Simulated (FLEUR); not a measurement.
K:

```xyz
1
Lattice="0.0000 3.3919 3.3919 3.3919 0.0000 3.3919 3.3919 3.3919 0.0000" Properties=species:S:1:pos:R:3 pbc="T T T"
K     0.0000    0.0000    0.0000
```

This isn't the form of K at room conditions, which is bcc.

- Program: FLEUR MaX-R8.1 (later development tree)
- Task: single point
- Functional: PBE
- Potentials or basis: all-electron
- Basis: FLAPW
- Kmax: 4.1 1/bohr
- k mesh: 7 × 7 × 7
- Occupations: fermi-dirac, width 0.05 eV
- Spin: no spin polarisation
- Gmax: 12.7 1/bohr
- Muffin-tin radii: K 2.66 bohr
- lmax: K 11
- Local orbitals a species: K 5
- Max iterations: 60
- Mixing factor: 0.05
- Mixer: Anderson
- Mixer history: 15
- Density convergence: 1e-05 me/bohr^3

On this cell: band gap on the k mesh none (metal or under the smearing width).

The same run follows on a disturbed copy (cell strained at random at fixed volume):

```xyz
1
Lattice="0.0372 3.4688 3.2843 3.3559 0.0121 3.3095 3.4063 3.5444 -0.0384" Properties=species:S:1:pos:R:3 pbc="T T T"
K     0.0197   -0.0036   -0.0017
```

Question: What changes?

Answer: The energy (extrapolated to zero smearing) moves by +2.2 meV/atom; band gap on the k mesh none (metal or under the smearing width).

Cost: of two timed runs behind this (PBE single point), the shorter needed 37 s of wall time and the longer 5.3 min, on one thread of Arm Neoverse V1. Launch command: `inpgen -f crystal.txt -profile fastHighL; fleur_MPI`. The hosts were shared with other jobs, which can slow a run.
